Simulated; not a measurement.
Runs of the program on CaF2. The structure is tetragonal, space group P4/mmm (No. 123). Conventional cell: a = 3.750 Å, b = 3.750 Å, c = 3.023 Å, α = 90.00°, β = 90.00°, γ = 90.00°. Ca (site symmetry 4/mmm) has 8 F at 2.41 Å as nearest neighbours. F (site symmetry mmm) has 4 Ca at 2.41 Å and 4 F at 2.65 Å as nearest neighbours. The cell comes from a database or a generator and needn't be the stable form of this composition.

```tsv
task	level	cell	k mesh	cutoff (eV)	points for each segment of the path	mesh quality	gap on the mesh (eV)	pressure (GPa)
band structure	PBE	as given	7 × 7 × 9	420	14	not flagged	5.21	(c)
band structure	PBE0	as given	4 × 4 × 6	420	4	not flagged	(b)	-2.2
relaxation of cell and atoms	PBE0	relaxed	4 × 4 × 4	420	-	coarse	8.27	0.0
band structure	LDA	as given	7 × 7 × 9	420	14	not flagged	4.96	-8.1
band structure	PBEsol	as given	7 × 7 × 9	420	14	not flagged	5.10	-3.9
band structure	r2SCAN	as given	7 × 7 × 9	500	14	not flagged	5.87	(a)
```

Alike in all rows: potentials or basis built-in PAW; no spin polarisation; smearing fermi-dirac 0.05 eV.

Task: Fill in the values left out.

Result: (a) -3.3; (b) 8.26; (c) -0.2.

Caveats: some runs use coarse meshes; the PAW data sets come from PBE, with cores solved anew for the run's functional, which leaves a small shift of forces and pressure (some runs); the k mesh misses the band edges, so the gap on the mesh is wider than the one along the path (some runs); the thresholds are loose for stress (some runs); the plane-wave basis is chosen anew once the cell has moved, so the energies of steps on either side of that aren't comparable (some runs).

Wall time of the runs with 3 atoms in the input: PBEsol band structure, 4.8 s on one thread; PBE band structure, 5 s on one thread; LDA band structure, 5.8 s on one thread; r2SCAN band structure, 8.3 s on one thread; PBE0 cell relaxation, 74 s on 2 threads; PBE0 band structure, 2.1 min on 2 threads. They ran on Intel Xeon at 2.3 GHz or Intel Xeon at 2.7 GHz. This isn't a like-for-like benchmark. The hosts were shared with other jobs. The program was a development build.
